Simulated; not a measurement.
# YP: energies, forces and stress near the listed structure, part 2 of 2

Aim: see how energy, forces, stress and gap of YP answer to random distortions, swapped elements, distortions that keep the symmetry, other functionals. Nothing is relaxed unless a step says so.

DFT PBEsol, scalar-relativistic, plane waves, PAW. The steps go on from the part before.

### 6 A random distortion, cell strained

Against the listed cell: strain xx, yy, zz, yz, xz, xy = +0.1, +0.1, +0.9, +0.1, -0.2, +0.0 %; atoms moved by 0.25 Å root mean square, at most 0.25 Å.

input.yaml reads:

```yaml
crystal:
  lattice:
    - [-0.00693595, 2.8369451, 2.85848901]
    - [2.82876351, 0.00186846, 2.8496846]
    - [2.8341141, 2.83349128, -0.00348213]
  atoms:
    - { symbol: "Y", position: [0.4859095726, 0.4355422112, 0.5258495231] }
    - { symbol: P, position: [0.0140904274, 0.0644577888, -0.0258495231] }
basis:
  ecutwfc: 420
kpoints:
  mp_grid: { grid: [12, 12, 12] }
hamiltonian:
  xc: pbesol
scf:
  occupations: { method: gaussian, width: 0.1 }
output:
  forces: true
  stress: true
  eigenvalues: true
```

Launch:

```sh
$ dft run input.yaml --threads 1 --pin off --max-ram 1331MiB --backend cpu --events-out ev --progress --plain --runs-dir out
```

Standard output, shortened:

```text
Warning: RAYON_NUM_THREADS=1 ignored (pool sized by the plan → 1); use --threads N
[...]
Pseudopotentials: kind: paw
Pseudopotential: Y, paw, valence charge 11, recommended cutoff 420 eV (normal), Y.paw
Pseudopotential: P, paw, valence charge 5, recommended cutoff 420 eV (normal), P.paw
Functional definition: PBEsol
[...]
Crystal: 2 atoms, lattice volume = 45.893 Å³
Basis set: ecut = 420 eV, 899 PW (Γ), exchange–correlation on 54×54×54 points (8 copies of the dense FFT grid, shifted against one another)
Bands: 12, of which v1, the nominal top of the filled ones, is band 8 counted from 1 (7 counted from 0)
Symmetry: 1 space group operations
Space group: P1 (ITA 1), of the structure as read, at distance tolerance 3.6e-5 Å
k-points: 868 of 1728 (time reversal used)
[...]
SCF iter   1: F=—  HF=-4537.801766 eV  |F-HF|=—  |Δ(HF+E_count)|=         —  Δρ=4.03e-3  dr2=1.30e-2  ethr=1.77e-3  ⟨swp⟩=6.8  Hψ=65669  notcnv=0
[...]
SCF iter   6: F=-4537.797519 eV  HF=-4537.797519 eV  |F-HF|=4.91e-9  |Δ(HF+E_count)|=   2.13e-7  Δρ=6.27e-6  dr2=8.18e-9  ethr=6.25e-10  ⟨swp⟩=7.4  Hψ=52163  notcnv=0
[...]
SCF converged after 6 iterations
Free energy (F): -4537.797519 eV
[...]
E sigma→0 (E₀):  -4537.797519 eV
Fermi energy:    9.146112 eV
[...]
--- Forces (eV/Å), atoms counted from 1 ---
  atom   1  Y      0.78448707    -0.17231980     3.14356089
  atom   2  P     -0.78449682     0.17232217    -3.14357695
[...]
--- Stress (GPa, compression-positive) ---
        0.197278       0.406300      -3.305253
        0.406300      -3.906102       0.932488
       -3.305252       0.932488      15.922140
  P = ⅓ Tr σ = 4.0711 GPa (40.711 kbar)
--- Band table (eV; the first three rows and the last of 868) ---
  k-point 0: bands = ["-32.6505", "-12.7250", "-12.6372", "-12.6263", "-1.0779", "8.4082", "8.5422", "8.5904", "10.6434", "11.3882", "12.2100", "12.4617"]
[...]
```

Run time: 84 s. Hardware: 1 thread of an x86-64 CPU, shared host; peak memory 0.84 GiB.

### 7 A change within the space group

The change: strain xx, yy, zz, yz, xz, xy = -1.9, -1.9, -1.9, +0.0, +0.0, +0.0 %.

input.yaml reads:

```yaml
crystal:
  lattice:
    - [0.0, 2.77718269, 2.77718269]
    - [2.77718269, 0.0, 2.77718269]
    - [2.77718269, 2.77718269, 0.0]
  atoms:
    - { symbol: "Y", position: [0.5, 0.5, 0.5] }
    - { symbol: P, position: [0.0, 0.0, 0.0] }
basis:
  ecutwfc: 420
kpoints:
  mp_grid: { grid: [14, 14, 14] }
hamiltonian:
  xc: pbesol
scf:
  occupations: { method: gaussian, width: 0.1 }
output:
  forces: true
  stress: true
  eigenvalues: true
  populations: true
  write_density: true
  write_potential: true
  elf: true
  volumetric_format: npy
```

Launch:

```sh
$ dft run input.yaml --threads 1 --pin off --max-ram 1331MiB --backend cpu --events-out ev --progress --plain --runs-dir out
```

Standard output, shortened:

```text
Warning: RAYON_NUM_THREADS=1 ignored (pool sized by the plan → 1); use --threads N
[...]
[... 4 set-up lines as earlier in the session ...]
[...]
Crystal: 2 atoms, lattice volume = 42.839 Å³
Basis set: ecut = 420 eV, 869 PW (Γ), exchange–correlation on 54×54×54 points (8 copies of the dense FFT grid, shifted against one another)
Bands: 12, of which v1, the nominal top of the filled ones, is band 8 counted from 1 (7 counted from 0)
[... 2 set-up lines as earlier in the session ...]
k-points: 104 of 2744
[...]
SCF iter   1: F=—  HF=-4538.480934 eV  |F-HF|=—  |Δ(HF+E_count)|=         —  Δρ=3.90e-3  dr2=1.08e-2  ethr=1.77e-3  ⟨swp⟩=6.1  Hψ=7521  notcnv=0
[...]
SCF iter   6: F=-4538.477058 eV  HF=-4538.477058 eV  |F-HF|=1.83e-9  |Δ(HF+E_count)|=   4.85e-8  Δρ=4.24e-6  dr2=5.47e-9  ethr=6.25e-10  ⟨swp⟩=10.1  Hψ=8359  notcnv=0
[...]
SCF converged after 6 iterations
Free energy (F): -4538.477058 eV
[...]
E sigma→0 (E₀):  -4538.476379 eV
Entropy (-TS):   -0.001359 eV (-0.680 meV/atom)
Fermi energy:    9.998134 eV
[...]
--- Forces (eV/Å), atoms counted from 1 ---
  atom   1  Y      0.00000000    -0.00000000     0.00000000
  atom   2  P     -0.00000000     0.00000000     0.00000000
[...]
--- Stress (GPa, compression-positive) ---
        2.537639       0.000000      -0.000000
        0.000000       2.537639       0.000000
       -0.000000       0.000000       2.537639
  P = ⅓ Tr σ = 2.5376 GPa (25.376 kbar)
--- Band table (eV; the first three rows and the last of 104) ---
  k-point 0: bands = ["-31.6161", "-11.5870", "-11.5870", "-11.5870", "-0.5080", "10.5458", "10.5458", "10.5458", "11.5045", "11.5045", "11.5045", "12.3157"]
[...]
--- Löwdin populations: 2 sites ---
  site symbol       q [e]
     0      Y     10.5832
     1      P      5.3701
  spilling = 0.002921 (of n_electrons = 16.000000)
```

Wall time 8.1 s (1 thread of an x86-64 CPU, shared host); peak memory 0.36 GiB.

Site by site:

| atom | Löwdin electrons |
| --- | --- |
| Y1 | 10.58 |
| P2 | 5.37 |

Axes a, b and c in the maps are those of this run's conventional cell (a, b, c = 5.554, 5.554, 5.554 Å).

Density in a lattice plane of the grid's cell (edges 5.55 and 5.55 Å, at 0.000 of the third edge), which holds Y and P.

Ten even steps from ' ' (0.03 e/Å³) to '@' (3.58 e/Å³):
```
    ......      ..==%%@@@@@@%%==..      ......  
..........      ..::++##%%##++::..      ........
........          ....----::....          ......
....                  ......                  ..
                                                
....                  ......                  ..
----....          ..............          ....::
%%##++::..      ..................      ..::++##
@@@@%%==..      ......      ......      ..==%%@@
%%@@@@++::      ......      ......      ::++@@@@
@@@@%%==..      ......      ......      ..==%%@@
%%##++::..      ..................      ..::++##
--::....          ..............          ....--
....                  ......                  ..
                                                
....                  ......                  ..
........          ....::----....          ......
..........      ..::++##%%##++::..      ........
    ......      ..==%%@@@@@@%%==..      ......  
    ......      ::++@@@@%%@@@@++::      ......  
```
Columns run along the first of these edges and rows up along the second, over one cell in 24 and 20 even steps from the bottom left corner. Atoms in the plane (fractional): Y at (0.00, 0.50), Y at (0.50, 0.00), P at (0.00, 0.00), P at (0.50, 0.50).

ELF in the same plane.

Ten even steps from ' ' (0.02) to '@' (0.85):
```
  ..++@@@@##--::++@@@@%%##%%@@@@++::--##@@@@++..
++##%%@@@@##--..--##@@@@@@@@@@##--..--##@@@@%%##
@@@@@@@@%%**::  ..--**%%%%%%**--..  ::**%%@@@@@@
%%%%%%##**==::..  ..::------::..  ..::==**##%%%%
--------::::..::::--------------::::..::::------
----::..  ..::==**##%%%%%%%%%%##**==::..  ..::--
%%%%**--..  ::**%%@@@@@@@@@@@@@@%%**::  ..--**%%
@@@@@@##--..--##@@@@%%##++##%%@@@@##--..--##@@@@
##%%@@@@++::--##@@@@++..  ..++@@@@##--::++@@@@%%
--**@@@@**::--%%@@%%--      --%%@@%%--::**@@@@**
##%%@@@@++::--##@@@@++..  ..++@@@@##--::++@@@@%%
@@@@@@##--..--##@@@@%%##++##%%@@@@##--..--##@@@@
%%%%**--..  ::**%%@@@@@@@@@@@@@@%%**::  ..--**%%
----::..  ..::==**##%%%%%%%%%%##**==::..  ..::--
--------::::..::::--------------::::..::::------
%%%%%%##**==::..  ..::------::..  ..::==**##%%%%
@@@@@@@@%%**::  ..--**%%%%%%**--..  ::**%%@@@@@@
++##%%@@@@##--..--##@@@@@@@@@@##--..--##@@@@%%##
  ..++@@@@##--::++@@@@%%##%%@@@@++::--##@@@@++..
    --%%@@%%--::**@@@@**--**@@@@**::--%%@@%%--  
```
Columns run along the first of these edges and rows up along the second, over one cell in 24 and 20 even steps from the bottom left corner. Atoms in the plane (fractional): Y at (0.00, 0.50), Y at (0.50, 0.00), P at (0.00, 0.00), P at (0.50, 0.50).

Both are smooth fields of the valence electrons: close to the nuclei they are not physical.

The highest ELF values outside the cores: 0.84 in the shell around P, 0.9 Å from P.

### 8 Changed: n_extra_bands 2

Edit input.yaml of step 7 so:

```diff
@@ -16,10 +16,6 @@
   occupations: { method: gaussian, width: 0.1 }
+  n_extra_bands: 2
 output:
   forces: true
+  eigenvalues: true
   stress: true
-  eigenvalues: true
-  populations: true
-  write_density: true
-  write_potential: true
-  elf: true
-  volumetric_format: npy
```

Launch:

```sh
$ dft run input.yaml --threads 1 --pin off --max-ram 1331MiB --backend cpu --events-out ev --progress --plain --runs-dir out
```

Standard output, shortened:

```text
Warning: RAYON_NUM_THREADS=1 ignored (pool sized by the plan → 1); use --threads N
scf.n_extra_bands = 2 over 8 filled bands (N_el = 16.0): the run solves 10 bands
[...]
[... 4 set-up lines as earlier in the session ...]
[...]
Crystal: 2 atoms, lattice volume = 42.839 Å³
Basis set: ecut = 420 eV, 869 PW (Γ), exchange–correlation on 54×54×54 points (8 copies of the dense FFT grid, shifted against one another)
Bands: 10, of which v1, the nominal top of the filled ones, is band 8 counted from 1 (7 counted from 0)
[... 2 set-up lines as earlier in the session ...]
k-points: 104 of 2744
[...]
SCF iter   1: F=—  HF=-4538.481014 eV  |F-HF|=—  |Δ(HF+E_count)|=         —  Δρ=3.94e-3  dr2=1.10e-2  ethr=1.77e-3  ⟨swp⟩=6.2  Hψ=6573  notcnv=0
[...]
SCF iter   6: F=-4538.477058 eV  HF=-4538.477058 eV  |F-HF|=1.40e-9  |Δ(HF+E_count)|=   5.38e-8  Δρ=4.28e-6  dr2=6.74e-9  ethr=6.25e-10  ⟨swp⟩=5.7  Hψ=4974  notcnv=0
[...]
SCF converged after 6 iterations
Free energy (F): -4538.477058 eV
[...]
E sigma→0 (E₀):  -4538.476379 eV
Entropy (-TS):   -0.001359 eV (-0.680 meV/atom)
Fermi energy:    9.998135 eV
[...]
--- Forces (eV/Å), atoms counted from 1 ---
  atom   1  Y      0.00000000    -0.00000000     0.00000000
  atom   2  P     -0.00000000     0.00000000     0.00000000
[...]
--- Stress (GPa, compression-positive) ---
        2.537660      -0.000000      -0.000000
        0.000000       2.537660      -0.000000
       -0.000000       0.000000       2.537660
  P = ⅓ Tr σ = 2.5377 GPa (25.377 kbar)
--- Band table (eV; the first three rows and the last of 104) ---
  k-point 0: bands = ["-31.6161", "-11.5870", "-11.5870", "-11.5870", "-0.5080", "10.5458", "10.5458", "10.5458", "11.5045", "11.5045"]
[...]
```

It took 5.7 s on 1 thread of an x86-64 CPU, shared host; peak memory 0.36 GiB.

| run | ending | energy change | pressure (GPa) | gap (eV) | force (eV/Å) | cycles | time |
| --- | --- | --- | --- | --- | --- | --- | --- |
| step 7 | converged | 0 | 2.5 | 0.00 | 0.00 | 6 | 8.1 s |
| variant | converged | 0.0 meV/atom | 2.5 | 0.00 | 0.00 | 6 | 5.7 s |

Energy and cycle count are those of the reference, so the change (band count) left the result and the number of cycles as they were.

### 9 Summary of results

What follows sums up all 2 parts.

```
step                                             case  energy (meV/atom)  pressure (GPa)  largest force (eV/Å)  gap on the mesh (eV)
   3       one element swapped, cell strained: P → As                n/a             0.7                  0.00                  0.00
   5  another functional, on a distorted cell: r2SCAN                n/a            12.0                  0.00                  0.00
   6               a random distortion, cell strained               +0.0             4.1                  3.24                  0.71
   7                  a change within the space group            -339.4*             2.5                  0.00                  0.00
```

Energies are counted from step 6, with the smearing taken to zero; a star marks another k mesh, which can shift energies by itself, so starred rows don't rank against the others. Other atoms or functionals have another zero of energy (n/a). A gap of 0.00 means none on the mesh at this level.

Among the distorted cells of the listed formula and level the largest force, 3.24 eV/Å, comes in step 6, shared by 2 atoms. Among the distorted cells of the listed formula and level the gap runs from none (metal) to 0.71 eV.

These are semilocal Kohn-Sham gaps, which aren't the measured quantity. Such gaps usually fall short of the measured ones.
